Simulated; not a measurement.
Runs of the program on TiSe2. It takes space group P-3m1 (No. 164, trigonal). Conventional cell: a = 3.536 Å, b = 3.536 Å, c = 6.004 Å, α = 90.00°, β = 90.00°, γ = 120.00°. Around Se (site symmetry 3m) lie 3 Ti at 2.55 Å. Around Ti (site symmetry -3m) lie 6 Se at 2.55 Å.

```tsv
task	level	potentials or basis	spin	U	fixed moment (μB)	cell	k mesh	cutoff (eV)	smearing	search for lower states	other functionals evaluated on the density	start of the occupations	double counting	hubbard projectors	basis error allowed	other keys	gap on the mesh (eV)	pressure (GPa)	moment (μB)	largest force (eV/Å)
single point	PBE exchange only	all-electron LAPW, non-relativistic	collinear, random start	-	1.0	atoms moved at random, drawn with an rms of 0.02 Å	9 × 9 × 5	271	gaussian 0.05 eV	off	PBE, PBEsol, revPBE	-	-	-	0.001 eV/atom	-	-	14.3	-	0.91
projected density of states	PBE+U	all-electron LAPW, scalar-relativistic	collinear, program default start, total moment locked	Ti d U = 8 eV	0.0	as given	9 × 9 × 5	248	gaussian 0.15 eV	off	-	random	fll	atomic	0.002 eV/atom	-	-	-	-	0.94
density of states	r2SCAN+D4+U	all-electron LAPW, scalar-relativistic	off	Ti d U = 3 eV	-	volume scaled by 0.96	-	279	fermi-dirac 0.01 eV	-	-	auto	fll	ortho-atomic	0.001 eV/atom	-	none	7.3	-	0.36
band structure	BLYP+D4	all-electron PAW datasets made for the crystal	off	-	-	atoms moved at random	9 × 9 × 5	220	cold 0.01 eV	-	-	-	-	-	-	scf.lower_state_search = off	-	0.9	-	0.20
single point	PBE	all-electron LAPW, scalar-relativistic	off	-	-	as given	6 × 6 × 4	248	fermi-dirac 0.02 eV	-	-	-	-	-	0.002 eV/atom	-	none	(c)	-	0.10
density of states	LDA	all-electron LAPW, point nuclei	collinear, ferromagnetic start, moments held on the sites	-	-	cell strained at random at fixed volume	9 × 9 × 5	256	fermi-dirac 0.1 eV	-	-	-	-	-	0.002 eV/atom	-	none	-	0.44	0.27
single point	PBEsol+D4	all-electron LAPW, scalar-relativistic	non-collinear, ferromagnetic start	-	-	as given	7 × 7 × 4	270	fermi-dirac 0.05 eV	-	-	-	-	-	0.001 eV/atom	-	none	-3.8	(b)	(a)
```

Task: Estimate the missing entries.

Result: (a) 0.09; (b) 0.00; (c) 1.5.

Caveats: the total moment is fixed, so each spin has its own Fermi level (some runs); U is the effective U less J, on atomic orbitals that reach past the spheres (some runs); this functional lacks dispersion, which binds the layers, so the pressure and a relaxed spacing across them are unreliable (some runs); the k mesh is thin for a metal, which can move the energy by tens of meV per atom (some runs); relativity is left out, which matters for the heavier elements (some runs); U without spin polarisation on a metal has little footing (some runs); pairwise dispersion overbinds metals, which lowers pressure and volume (some runs).

A k mesh can miss the band edges, and the runs leave out spin-orbit coupling on Se.

A gap of «none» marks a metal or a gap under the smearing width.

The runs don't all hold the same shells in valence.

Timing: 7 timed runs behind this (inputs of 3 atoms) took 6.7 s to 19 min of wall time each (median 77 s), on 2 threads of Arm Neoverse V1 or Arm Neoverse V2. For example: PBE single point, 6.7 s; BLYP+D4 band structure, 45 s; PBEsol+D4 single point, 77 s. Launch command: `dft run input.yaml --threads 2 --pin off --max-ram 6144MiB --backend cpu --events-out ev --progress --plain --runs-dir out`. This isn't a like-for-like benchmark. The hosts were shared with other jobs. The program was a development build.
